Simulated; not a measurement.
# ZrSeS (P3m1): a series of runs

One crystal, ZrSeS, is run at these levels: LDA; tasks: single point, equation of state.

Everything below comes from runs of the program. Logs are shortened: lines on timing, memory, paths and dates and some standing lists are left out, and cuts for length are marked.

## (1) Starting point

It takes space group P3m1 (No. 156, trigonal). The conventional cell has a = 3.750 Å, b = 3.750 Å, c = 6.235 Å, α = 90.00°, β = 90.00°, γ = 120.00°. Zr (site symmetry 3m) is surrounded by 3 S at 2.57 Å and 3 Se at 2.70 Å. Around Se (site symmetry 3m) lie 3 Zr at 2.70 Å. S (site symmetry 3m) is surrounded by 3 Zr at 2.57 Å.

The cell comes from a database or a generator and needn't be the stable form of this composition.

## (2) Single point, LDA, 23.79 Å³/atom (volume scaled by 0.94)

Contents of input.yaml:

```yaml
crystal:
  lattice:
    - [3.673471255, 0.0, 0.0]
    - [-1.8367356275, 3.1813194269, 0.0]
    - [0.0, 0.0, 6.1075439383]
  atoms:
    - { symbol: Zr, position: [0.0, 0.0, 0.01250955] }
    - { symbol: Se, position: [0.6666666667, 0.3333333333, 0.75337843] }
    - { symbol: S, position: [0.3333333333, 0.6666666667, 0.23411203] }
kpoints:
  mp_grid: { grid: [8, 8, 5] }
scf:
  occupations: { method: fermi_dirac, width: 0.05 }
hamiltonian:
  xc: lda
  pseudopotentials: { kind: all_electron, lapw: { basis_error: 0.002 } }
output:
  forces: true
  stress: true
  eigenvalues: true
```

Potentials or basis: all-electron LAPW, scalar-relativistic.

Launch:

```sh
> dft run input.yaml --threads 2 --pin off --max-ram 6144MiB --backend cpu --events-out ev --progress --plain --runs-dir out
```

Log:

```text
Warning: RAYON_NUM_THREADS=2 ignored (pool sized by the plan → 2); use --threads N
LAPW: plane waves up to 7.648 Å⁻¹, error target 2.0e-3 eV per atom; small_component_spin mean_spin; S in spheres of 1.184 Å, 14 of its electrons in bands, Dirac shells []; Se in spheres of 1.315 Å, 24 of its electrons in bands, Dirac shells []; Zr in spheres of 1.331 Å, 28 of its electrons in bands, Dirac shells [] (how accurate: hamiltonian.pseudopotentials.lapw.basis_error, Limitations)
Engine: dft, aarch64-unknown-linux-gnu
Pseudopotentials: kind: all_electron
Pseudopotential: Zr, LAPW, valence charge 28, lapw/all_electron/scalar/gaussian/Zr, Koelling and Harmon's equation, gaussian nucleus
Pseudopotential: Se, LAPW, valence charge 24, lapw/all_electron/scalar/gaussian/Se, Koelling and Harmon's equation, gaussian nucleus
Pseudopotential: S, LAPW, valence charge 14, lapw/all_electron/scalar/gaussian/S, Koelling and Harmon's equation, gaussian nucleus
Functional definition: SPW92
  exchange = slater_x
  correlation = pw_c
Crystal: 3 atoms, lattice volume = 71.376 Å³
Basis set: ecut = 222.88148618514168 eV, 549 PW (Γ), exchange–correlation at level 2
Bands: 40, of which v1, the nominal top of the filled ones, is band 33 counted from 1 (32 counted from 0)
Symmetry: 6 space group operations
Space group: P3m1 (ITA 156), of the structure as read, at distance tolerance 4.1e-5 Å
k-points: 40 of 320 (time reversal used)
Non-local potential: Zr, projectors of the file, none
Non-local potential: Se, projectors of the file, none
Non-local potential: S, projectors of the file, none
Initial density: superposition of atomic densities (chi_scale 0.1, normalization cell, long waves kept (reshape's long-wave potential 0.14 eV rms))
Initial wavefunctions: plane waves of lowest kinetic energy (no species holds an atomic orbital)
Functional: x = slater, c = lda
iter 1 solved again at ethr=2.49e-3 eV; its pass at ethr=1.00e-1 eV (dr2=1.64e0 eV) is discarded
SCF iter   1: F=—  HF=-174696.065714 eV  |F-HF|=—  |Δ(HF+E_count)|=         —  Δρ=3.93e-2  dr2=1.64e0  ethr=2.49e-3  ⟨swp⟩=2.0  Hψ=10396  notcnv=0
preconditioner: auto → Resta (q_TF=auto, 2.693 Å⁻¹)  ε∞=4.1  [insulator: Δε(μ)=1.168 eV  Ē_g=9.908 eV  σ=0.050 eV  W_gap=1.00  n_scr=22 (ndim 8)  ℏωp=17.6 eV  f_vac=0.147  D(μ)=0.00/eV (n_scr^D=0)  ε∞_Penn≈4.1]
SCF iter   2: F=—  HF=-174695.513844 eV  |F-HF|=—  |Δ(HF+E_count)|=   5.52e-1  Δρ=1.62e-2  dr2=3.88e-1  ethr=2.49e-3  ⟨swp⟩=2.0  Hψ=5040  notcnv=0
SCF iter   3: F=—  HF=-174695.443992 eV  |F-HF|=—  |Δ(HF+E_count)|=   6.99e-2  Δρ=9.92e-3  dr2=1.10e-1  ethr=5.88e-4  ⟨swp⟩=2.7  Hψ=5048  notcnv=0
iter 4 solved again at ethr=9.93e-6 eV; its pass at ethr=1.67e-4 eV (dr2=6.55e-3 eV) is discarded
SCF iter   4: F=—  HF=-174695.419972 eV  |F-HF|=—  |Δ(HF+E_count)|=         —  Δρ=2.22e-3  dr2=6.55e-3  ethr=9.93e-6  ⟨swp⟩=2.0  Hψ=8201  notcnv=0
the basis was enlarged: its passes take 122.2 KiB over the memory plan, 2 of 2 planned eigensolver slots
SCF iter   5: F=—  HF=-174695.420059 eV  |F-HF|=—  |Δ(HF+E_count)|=   8.62e-5  Δρ=7.78e-4  dr2=9.74e-4  ethr=9.92e-6  ⟨swp⟩=2.0  Hψ=4766  notcnv=0
SCF iter   6: F=—  HF=-174695.419733 eV  |F-HF|=—  |Δ(HF+E_count)|=   3.26e-4  Δρ=3.51e-4  dr2=1.07e-4  ethr=1.48e-6  ⟨swp⟩=2.0  Hψ=4766  notcnv=0
SCF iter   7: F=—  HF=-174695.419763 eV  |F-HF|=—  |Δ(HF+E_count)|=   3.06e-5  Δρ=9.82e-5  dr2=1.16e-5  ethr=1.62e-7  ⟨swp⟩=2.0  Hψ=4766  notcnv=0
SCF iter   8: F=—  HF=-174695.419768 eV  |F-HF|=—  |Δ(HF+E_count)|=   5.19e-6  Δρ=2.31e-5  dr2=6.24e-7  ethr=1.76e-8  ⟨swp⟩=3.0  Hψ=4847  notcnv=0
SCF iter   9: F=—  HF=-174695.419769 eV  |F-HF|=—  |Δ(HF+E_count)|=   1.45e-7  Δρ=7.89e-6  dr2=6.56e-8  ethr=9.46e-10  ⟨swp⟩=2.8  Hψ=4803  notcnv=0
SCF iter  10: F=-174695.419769 eV  HF=-174695.419769 eV  |F-HF|=4.10e-9  |Δ(HF+E_count)|=   1.12e-8  Δρ=2.87e-6  dr2=9.02e-9  ethr=9.93e-11  ⟨swp⟩=3.0  Hψ=4829  notcnv=0
SCF 1 converged in 10 iterations: F = -174695.419769 eV  dr2 = 9.02e-9
SCF converged after 10 iterations
Free energy (F): -174695.419769 eV
Harris-Foulkes:  -174695.419769 eV  (|F-HF|=4.10e-9)
Internal energy: -174695.419637 eV  (E = F + TS)
E sigma→0 (E₀):  -174695.419703 eV
Entropy (-TS):   -0.000131 eV (-0.044 meV/atom)
Fermi energy:    9.254413 eV
--- Per-component energies (eV) ---
  E_band       = -6369.811935
  E_kinetic    = 179464.299792
  E_xc         = -5977.393789
  E_electrostatic = -348182.325641  (all electrons and nuclei)
  E_smearing   = -0.000131  (= −TS)
  E_closure    = 0.000000  (closes the sum)
  E_atoms      = -174674.137647  (free atoms, spherical and without spin; not in F)
  Σ components = -174695.419769   (vs F -174695.419769, Δ=0.00e0)
  Basis errors (estimates in eV, not in F): energy 6.8e-4 per atom: plane waves 5.9e-4 (3.5e-4 summed), levels above the bands 4.5e-68, relativity 4.9e-9, radial functions 8.9e-5, core shells 2.8e-6; eigenvalues (radial functions only) 2.5e-6; not estimated: angular momenta, meshes, grids; target (lapw.basis_error) 2.0e-3; muffin-tin radii S 1.184 Å, Se 1.315 Å, Zr 1.331 Å
--- Forces (eV/Å), atoms counted from 1 ---
  atom   1  Zr     0.00000000     0.00000000     0.09786200
  atom   2  Se     0.00000000     0.00000000    -0.47044731
  atom   3  S      0.00000000    -0.00000000     0.37258671
  max |Σ_I F_I| component: 1.40e-6 eV/Å
--- Stress (GPa, compression-positive) ---
        0.519516       0.000000       0.000000
        0.000000       0.519516      -0.000000
        0.000000      -0.000000       1.333226
  P = ⅓ Tr σ = 0.7908 GPa (7.908 kbar)
--- Band table (eV; the first three rows and the last of 40) ---
  k-point 0: bands = ["-302.4533", "-302.4533", "-302.4503", "-196.9984", "-194.8936", "-160.2785", "-160.2785", "-160.2772", "-160.2569", "-160.2569", "-140.5891", "-140.5804", "-140.5804", "-137.0388", "-137.0388", "-137.0312", "-39.9900", "-37.8063", "-37.8063", "-37.7977", "-37.7977", "-37.7934", "-18.1456", "-17.9956", "-17.9956", "-4.2347", "-2.7894", "4.1803", "5.8825", "5.8825", "8.7415", "9.0054", "9.0054", "10.1570", "10.1570", "10.9039", "13.8336", "13.8336", "14.0076", "14.5023"]
  k-point 1: bands = ["-302.4533", "-302.4533", "-302.4503", "-196.9984", "-194.8936", "-160.2785", "-160.2785", "-160.2772", "-160.2569", "-160.2569", "-140.5891", "-140.5804", "-140.5804", "-137.0388", "-137.0388", "-137.0312", "-39.9900", "-37.8063", "-37.8063", "-37.7977", "-37.7977", "-37.7934", "-18.1457", "-17.9956", "-17.9956", "-4.1722", "-2.8922", "4.4432", "5.8918", "5.8918", "8.1177", "8.9645", "8.9645", "10.1482", "10.1482", "11.1343", "13.9480", "13.9480", "14.2908", "14.8448"]
  k-point 2: bands = ["-302.4533", "-302.4533", "-302.4503", "-196.9984", "-194.8936", "-160.2785", "-160.2785", "-160.2772", "-160.2569", "-160.2569", "-140.5891", "-140.5804", "-140.5804", "-137.0388", "-137.0388", "-137.0312", "-39.9900", "-37.8063", "-37.8063", "-37.7977", "-37.7977", "-37.7934", "-18.1460", "-17.9956", "-17.9956", "-4.0471", "-3.0801", "5.0293", "5.9071", "5.9071", "7.1369", "8.8999", "8.8999", "10.1334", "10.1334", "11.3178", "14.1440", "14.1440", "14.6353", "15.8317"]
  k-point 39: bands = ["-302.4533", "-302.4533", "-302.4503", "-196.9984", "-194.8936", "-160.2785", "-160.2785", "-160.2772", "-160.2569", "-160.2569", "-140.5891", "-140.5804", "-140.5804", "-137.0388", "-137.0388", "-137.0312", "-39.9700", "-37.8059", "-37.8039", "-37.7977", "-37.7973", "-37.7928", "-18.2221", "-18.1444", "-18.0730", "-2.9976", "-2.7970", "4.7728", "5.1822", "5.8325", "6.5808", "6.8362", "7.2398", "10.6577", "11.5283", "11.7497", "13.7569", "14.7235", "16.0988", "16.8949"]
```

Wall time 23 s (2 threads of Arm Neoverse V1, shared host); peak memory 0.37 GiB.

What came out:

```
Free energy            : -174695.4198 eV
Pressure               : 0.8 GPa
Largest force          : 0.470 eV/Å
Band gap on the k mesh : 0.53 eV, indirect (least direct gap 1.15 eV)
```

Caveat: an odd mesh through Γ misses points on the zone boundary, where band edges often lie.

## (3) Single point, LDA, 24.30 Å³/atom (volume scaled by 0.96)

Edit input.yaml of step 2 so:

```diff
@@ -2,5 +2,5 @@
   lattice:
-    - [3.673471255, 0.0, 0.0]
-    - [-1.8367356275, 3.1813194269, 0.0]
-    - [0.0, 0.0, 6.1075439383]
+    - [3.6993416233, 0.0, 0.0]
+    - [-1.8496708116, 3.203723823, 0.0]
+    - [0.0, 0.0, 6.1505562282]
   atoms:
```

Potentials or basis: all-electron LAPW, scalar-relativistic.

Launch:

```sh
> dft run input.yaml --threads 2 --pin off --max-ram 6144MiB --backend cpu --events-out ev --progress --plain --runs-dir out
```

It took 20 s on 2 threads of Arm Neoverse V1, shared host; peak memory 0.37 GiB.

It converged, with:

```
Free energy            : -174695.4180 eV
Pressure               : -1.1 GPa
Largest force          : 0.212 eV/Å
Band gap on the k mesh : 0.56 eV, indirect (least direct gap 1.16 eV)
```

Caveat: an odd mesh through Γ misses points on the zone boundary, where band edges often lie.

## (4) Single point, LDA, 24.80 Å³/atom (volume scaled by 0.98)

Edit input.yaml of step 3 so:

```diff
@@ -2,5 +2,5 @@
   lattice:
-    - [3.6993416233, 0.0, 0.0]
-    - [-1.8496708116, 3.203723823, 0.0]
-    - [0.0, 0.0, 6.1505562282]
+    - [3.7248551304, 0.0, 0.0]
+    - [-1.8624275651, 3.2258191683, 0.0]
+    - [0.0, 0.0, 6.1929751978]
   atoms:
```

Launch:

```sh
> dft run input.yaml --threads 2 --pin off --max-ram 6144MiB --backend cpu --events-out ev --progress --plain --runs-dir out
```

Wall time 21 s (2 threads of Arm Neoverse V1, shared host); peak memory 0.37 GiB.

It converged, with:

```
Free energy            : -174695.3991 eV
Pressure               : -2.8 GPa
Largest force          : 0.113 eV/Å
Band gap on the k mesh : 0.59 eV, indirect (least direct gap 1.17 eV)
```

Caveat: an odd mesh through Γ misses points on the zone boundary, where band edges often lie.

## (5) Single point, LDA, 25.31 Å³/atom

Edit input.yaml of step 4 so:

```diff
@@ -2,5 +2,5 @@
   lattice:
-    - [3.7248551304, 0.0, 0.0]
-    - [-1.8624275651, 3.2258191683, 0.0]
-    - [0.0, 0.0, 6.1929751978]
+    - [3.7500238339, 0.0, 0.0]
+    - [-1.8750119169, 3.2476159049, 0.0]
+    - [0.0, 0.0, 6.2348208942]
   atoms:
```

Launch:

```sh
> dft run input.yaml --threads 2 --pin off --max-ram 6144MiB --backend cpu --events-out ev --progress --plain --runs-dir out
```

It took 21 s on 2 threads of Arm Neoverse V1, shared host; peak memory 0.36 GiB.

Results (log left out):

| Quantity | Value |
| --- | --- |
| Free energy | -174695.3648 eV |
| Pressure | -4.4 GPa |
| Largest force | 0.329 eV/Å |
| Band gap on the k mesh | 0.61 eV, indirect (least direct gap 1.18 eV) |

Caveat: an odd mesh through Γ misses points on the zone boundary, where band edges often lie.

## (6) Single point, LDA, 25.82 Å³/atom (volume scaled by 1.02)

Edit input.yaml of step 5 so:

```diff
@@ -2,5 +2,5 @@
   lattice:
-    - [3.7500238339, 0.0, 0.0]
-    - [-1.8750119169, 3.2476159049, 0.0]
-    - [0.0, 0.0, 6.2348208942]
+    - [3.7748591526, 0.0, 0.0]
+    - [-1.8874295762, 3.2691239218, 0.0]
+    - [0.0, 0.0, 6.2761123021]
   atoms:
```

Potentials or basis: all-electron LAPW, scalar-relativistic.

Launch:

```sh
> dft run input.yaml --threads 2 --pin off --max-ram 6144MiB --backend cpu --events-out ev --progress --plain --runs-dir out
```

It took 22 s on 2 threads of Arm Neoverse V1, shared host; peak memory 0.36 GiB.

It converged, with:

```
Free energy            : -174695.3167 eV
Pressure               : -5.7 GPa
Largest force          : 0.531 eV/Å
Band gap on the k mesh : 0.63 eV, indirect (least direct gap 1.18 eV)
```

Caveat: an odd mesh through Γ misses points on the zone boundary, where band edges often lie.

## (7) Single point, LDA, 26.32 Å³/atom (volume scaled by 1.04)

Edit input.yaml of step 6 so:

```diff
@@ -2,5 +2,5 @@
   lattice:
-    - [3.7748591526, 0.0, 0.0]
-    - [-1.8874295762, 3.2691239218, 0.0]
-    - [0.0, 0.0, 6.2761123021]
+    - [3.7993719119, 0.0, 0.0]
+    - [-1.8996859559, 3.290352594, 0.0]
+    - [0.0, 0.0, 6.3168674201]
   atoms:
```

Launch:

```sh
> dft run input.yaml --threads 2 --pin off --max-ram 6144MiB --backend cpu --events-out ev --progress --plain --runs-dir out
```

Wall time 22 s (2 threads of Arm Neoverse V1, shared host); peak memory 0.36 GiB.

Results (log left out):

| Property | Result |
| --- | --- |
| Free energy | -174695.2562 eV |
| Pressure | -7.0 GPa |
| Largest force | 0.718 eV/Å |
| Band gap on the k mesh | 0.65 eV, indirect (least direct gap 1.18 eV) |

Caveat: an odd mesh through Γ misses points on the zone boundary, where band edges often lie.

## (8) Single point, LDA, 26.83 Å³/atom (volume scaled by 1.06)

Edit input.yaml of step 7 so:

```diff
@@ -2,5 +2,5 @@
   lattice:
-    - [3.7993719119, 0.0, 0.0]
-    - [-1.8996859559, 3.290352594, 0.0]
-    - [0.0, 0.0, 6.3168674201]
+    - [3.8235723854, 0.0, 0.0]
+    - [-1.9117861927, 3.3113108189, 0.0]
+    - [0.0, 0.0, 6.3571033292]
   atoms:
```

Launch:

```sh
> dft run input.yaml --threads 2 --pin off --max-ram 6144MiB --backend cpu --events-out ev --progress --plain --runs-dir out
```

Run time: 22 s. Hardware: 2 threads of Arm Neoverse V1, shared host; peak memory 0.36 GiB.

The run converged. Its results:

```yaml
Free_energy: -174695.1845 eV
Pressure: -8.1 GPa
Largest_force: 0.891 eV/Å
Band_gap_on_the_k_mesh: 0.67 eV, indirect (least direct gap 1.18 eV)
```

Caveat: an odd mesh through Γ misses points on the zone boundary, where band edges often lie.

## (9) Equation of state, LDA

Potentials or basis: all-electron LAPW, scalar-relativistic.

No new run: the results of the series are fitted here.

Results:

| Item | Value |
| --- | --- |
| Equilibrium volume | 23.99 Å³/atom |
| Bulk modulus at fixed shape and positions | 91 GPa |
| Pressure derivative of the bulk modulus | 4.1 |

Energy against volume, from the lowest point:
| volume (Å³/atom) | energy (meV/atom) |
| --- | --- |
| 23.792 | 0.00 |
| 24.298 | 0.58 |
| 24.804 | 6.89 |
| 25.311 | 18.32 |
| 25.817 | 34.36 |
| 26.323 | 54.53 |
| 26.829 | 78.42 |

Caveat: the cell was scaled at fixed shape and fractional positions, which overstates the stiffness of a crystal with free parameters, most of all of layers and chains.
